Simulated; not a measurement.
# SiC (Moissanite 3C) (F-43m): settings compared

Aim: see how the results for SiC (Moissanite 3C) move with the level of theory and the settings. Levels: PBE, LDA, PBEsol, HSEsol. Tasks: band structure.

All numbers are computed with an electronic-structure code; they aren't measurements. Logs are shortened: lines on timing, memory, paths and dates and some standing lists are left out, and cuts for length are marked.

**Experimental background.**

“Insight into the structural, elastic and electronic properties of a new orthorhombic 6O-SiC polytype”, 2020, pmc:7200658 quotes, for a bulk crystal of SiC: band gap 2.4 eV (indirect).

How close the calculation comes is told below.

## Step 1: The crystal as given

The structure is cubic, space group F-43m (No. 216). The conventional cell has a = 4.358 Å, b = 4.358 Å, c = 4.358 Å, α = 90.00°, β = 90.00°, γ = 90.00°. Si (site symmetry -43m) has 4 C at 1.89 Å as nearest neighbours. C (site symmetry -43m) is surrounded by 4 Si at 1.89 Å.

## Step 2: Band structure, PBE

Input file input.yaml:

```yaml
crystal:
  lattice:
    - [0.0, 2.179, 2.179]
    - [2.179, 0.0, 2.179]
    - [2.179, 2.179, 0.0]
  atoms:
    - { symbol: Si, position: [0.0, 0.0, 0.0] }
    - { symbol: C, position: [0.75, 0.75, 0.75] }
hamiltonian:
  xc: pbe
  pseudopotentials: { kind: paw }
kpoints:
  mp_grid: { grid: [10, 10, 10] }
  band_path:
    path:
      - [[0.0, 0.0, 0.0], [0.5, 0.0, 0.5], [0.5, 0.25, 0.75], [0.375, 0.375, 0.75], [0.0, 0.0, 0.0], [0.5, 0.5, 0.5], [0.625, 0.25, 0.625], [0.5, 0.25, 0.75], [0.5, 0.5, 0.5], [0.375, 0.375, 0.75]]
      - [[0.625, 0.25, 0.625], [0.5, 0.0, 0.5]]
    npoints: 14
scf:
  occupations: { method: fermi_dirac, width: 0.05 }
  n_extra_bands: 6
output:
  forces: true
  stress: true
  eigenvalues: true
  fatbands: false
```

Potentials or basis: built-in PAW.

Command:

```sh
> dft run input.yaml --threads 2 --pin off --max-ram 5632MiB --backend cpu --events-out ev --progress --plain --runs-dir out
```

The log of the run:

```text
Warning: RAYON_NUM_THREADS=2 ignored (pool sized by the plan → 2); use --threads N
scf.n_extra_bands = 6 over 4 filled bands (N_el = 8.0): the run solves 10 bands
Engine: dft, x86_64-unknown-linux-gnu
Pseudopotentials: kind: paw
Pseudopotential: Si, paw, valence charge 4, recommended cutoff 420 eV (normal), Si.paw
Pseudopotential: C, paw, valence charge 4, recommended cutoff 420 eV (normal), C.paw
Functional definition: PBE
  parameter kappa = 0.804
  parameter beta = 0.06672455060314922
  exchange = pbe_x(kappa = kappa, mu = beta*pi^2/3)
  correlation = pbe_c(beta = beta)
Crystal: 2 atoms, lattice volume = 20.692 Å³
Basis set: ecut = 420 eV, 411 PW (Γ), exchange–correlation on 48×48×48 points (8 copies of the dense FFT grid, shifted against one another)
Bands: 10, of which v1, the nominal top of the filled ones, is band 4 counted from 1 (3 counted from 0)
Symmetry: 24 space group operations
Space group: F-43m (ITA 216), of the structure as read, at distance tolerance 2.7e-5 Å
k-points: 47 of 1000 (time reversal used)
Non-local potential: Si, projectors of the file, l = 0: 2, l = 1: 2, l = 2: 2
Non-local potential: C, projectors of the file, l = 0: 2, l = 1: 2, l = 2: 1
PAW form: soft (Blöchl's): semilocal exchange-correlation on the pseudo side does not see the compensation charge
PAW one-centre angular grid: Si, 110 points (default); XC on 64 Gauss nodes
PAW one-centre angular grid: C, 110 points (default); XC on 64 Gauss nodes
Initial density: superposition of atomic densities (neutral atoms: chi_scale 0, normalization atom), corrected by the library's trained network
Initial wavefunctions: pseudopotential atomic-orbital guess
Functional: x = pbe(κ = 0.804, μ = 0.2195149727645171), c = pbe(β = 0.06672455060314922)
SCF iter   1: F=—  HF=-887.157026 eV  |F-HF|=—  |Δ(HF+E_count)|=         —  Δρ=2.29e-3  dr2=1.12e-3  ethr=1.77e-3  ⟨swp⟩=5.9  Hψ=3476  notcnv=0
preconditioner: auto → none  [insulator: Δε(μ)=1.336 eV  Ē_g=16.251 eV  σ=0.050 eV  W_gap=1.00  n_scr=0 (ndim 8)  ℏωp=23.1 eV  f_vac=0.000  D(μ)=0.00/eV (n_scr^D=0)  ε∞_Penn≈3.0]
SCF iter   2: F=—  HF=-887.156951 eV  |F-HF|=—  |Δ(HF+E_count)|=   7.45e-5  Δρ=8.74e-4  dr2=1.03e-4  ethr=1.40e-5  ⟨swp⟩=1.9  Hψ=974  notcnv=0  defer=27
SCF iter   3: F=—  HF=-887.156955 eV  |F-HF|=—  |Δ(HF+E_count)|=   4.19e-6  Δρ=3.66e-4  dr2=6.87e-6  ethr=1.29e-6  ⟨swp⟩=2.2  Hψ=560  notcnv=0  defer=27
SCF iter   4: F=—  HF=-887.156988 eV  |F-HF|=—  |Δ(HF+E_count)|=   3.23e-5  Δρ=4.63e-5  dr2=4.47e-7  ethr=8.59e-8  ⟨swp⟩=2.1  Hψ=582  notcnv=0  defer=27
iter 5 did not close the SCF: its close was put off for the readings that it lacked (scf_convergence_deferred on its scf_iter line)
SCF iter   5: F=-887.156988 eV  HF=-887.156988 eV  |F-HF|=1.61e-9  |Δ(HF+E_count)|=   6.16e-8  Δρ=3.10e-6  dr2=9.23e-10  ethr=5.58e-9  ⟨swp⟩=2.4  Hψ=571  notcnv=0  defer=27
SCF iter   6: F=-887.156988 eV  HF=-887.156988 eV  |F-HF|=4.50e-11  |Δ(HF+E_count)|=   1.90e-9  Δρ=4.24e-7  dr2=1.72e-11  ethr=1.15e-11  ⟨swp⟩=4.6  Hψ=1922  notcnv=0
SCF 1 converged in 6 iterations: F = -887.156988 eV  dr2 = 1.72e-11
NSCF: frozen V_eff on 142 k-points
SCF converged after 6 iterations
Free energy (F): -887.156988 eV
Harris-Foulkes:  -887.156988 eV  (|F-HF|=4.50e-11)
Internal energy: -887.156988 eV  (E = F + TS)
E sigma→0 (E₀):  -887.156988 eV
Entropy (-TS):   -0.000000 eV (-0.000 meV/atom)
Fermi energy:    10.178744 eV
--- Per-component energies (eV) ---
  E_band       = 28.694759
  E_kinetic    = 135.723466
  E_local      = -104.408728  (includes V_loc(G=0)·N_el)
  E_nonlocal   = 51.849445
  E_hartree    = 32.057429
  E_xc         = -105.503257
  E_vxc        = -109.369886  (∫ρ·V_xc dr)
  E_paw        = -612.091573  (= ΣΔE_a)
  E_vpaw       = -9.214388  (= ΣTr[D̂ρ^β])
  E_aug_tail   = 0.000011  (compensation charges beyond the density's cutoff)
  E_ewald      = -284.783780
  E_smearing   = -0.000000  (= −TS)
  E_closure    = 0.000000  (closes the sum)
  Σ components = -887.156988   (vs F -887.156988, Δ=0.00e0)
--- Forces (eV/Å), atoms counted from 1 ---
  atom   1  Si    -0.00000000     0.00000000     0.00000000
  atom   2  C      0.00000000    -0.00000000     0.00000000
  max |Σ_I F_I| component: 1.11e-16 eV/Å
--- Stress (GPa, compression-positive) ---
        3.270190       0.000000      -0.000000
       -0.000000       3.270190       0.000000
       -0.000000       0.000000       3.270190
  P = ⅓ Tr σ = 3.2702 GPa (32.702 kbar)
--- Band table (eV; the first three rows and the last of 47) ---
  k-point 0: bands = ["-5.9243", "9.4796", "9.4796", "9.4796", "15.6933", "16.7893", "16.7893", "16.7893", "23.9715", "23.9715"]
  k-point 1: bands = ["-5.7288", "8.4712", "9.3460", "9.3460", "15.9607", "17.0320", "17.0320", "17.0581", "23.0297", "23.0297"]
  k-point 2: bands = ["-5.1514", "6.3515", "9.0392", "9.0392", "15.6774", "17.3902", "17.3902", "18.2526", "22.3694", "22.3694"]
  k-point 46: bands = ["-0.6988", "2.3441", "4.6856", "4.9084", "14.1642", "17.5362", "19.5053", "20.6798", "23.6800", "26.9800"]
```

bands.tsv:

```text
# k_distance	band_0	band_1	band_2	band_3	band_4	band_5	band_6	band_7	band_8	band_9
# fermi_ev = 10.178744
# lock_threshold_ev = 1e-6
# [0, 0, 0] at k_distance = 0.000000
# [0.5, 0, 0.5] at k_distance = 1.441759
[... 152 lines left out ...]
9.072885	-11.054490	-8.414442	-4.484469	-3.806911	1.104896	4.128154	12.956289	13.075125	13.748264	18.271214
9.109295	-11.064260	-8.443686	-4.289906	-3.834965	0.966408	3.946834	13.083639	13.161345	13.861432	18.583486
9.145705	-11.072515	-8.466747	-4.123469	-3.856785	0.843579	3.806108	13.185703	13.230401	13.952242	18.868053
9.182115	-11.078753	-8.483375	-3.994779	-3.872484	0.745824	3.706116	13.260304	13.280514	14.018882	19.106362
9.218525	-11.082632	-8.493412	-3.913122	-3.881916	0.682404	3.646444	13.305851	13.310941	14.059556	19.271340
9.254935	-11.083973	-8.496875	-3.885252	-3.885252	0.660325	3.626424	13.320651	13.320651	14.072552	19.331294
```

Wall time 1.8 s (2 threads of Intel Xeon at 2.70GHz, shared host); peak memory 0.29 GiB.

What came out:

| Property | Result |
| --- | --- |
| Free energy | -887.1570 eV |
| Pressure | 3.3 GPa |
| Band gap on the k mesh | 1.36 eV, indirect (least direct gap 4.55 eV) |
| Band gap along the path | 1.36 eV, indirect (least direct gap 4.55 eV) |

Levels at the corners of the path, in eV from the valence-band top:
```tsv
point	band 2	band 3	band 4	band 5	band 6	band 7
Γ	0.00	0.00	0.00	6.21	7.31	7.31
X	-7.80	-3.19	-3.19	1.36	4.33	14.02
W	-7.02	-4.99	-4.68	5.21	9.44	9.46
K	-7.27	-5.54	-2.59	3.11	7.77	11.84
Γ	0.00	0.00	0.00	6.21	7.31	7.31
L	-8.53	-1.05	-1.05	5.43	7.23	7.23
U	-7.27	-5.54	-2.59	3.11	7.77	11.84
W	-7.02	-4.99	-4.68	5.21	9.44	9.46
L	-8.53	-1.05	-1.05	5.43	7.23	7.23
K	-7.27	-5.54	-2.59	3.11	7.77	11.84
U	-7.27	-5.54	-2.59	3.11	7.77	11.84
X	-7.80	-3.19	-3.19	1.36	4.33	14.02
```

(Continued in part 2 of 2.)
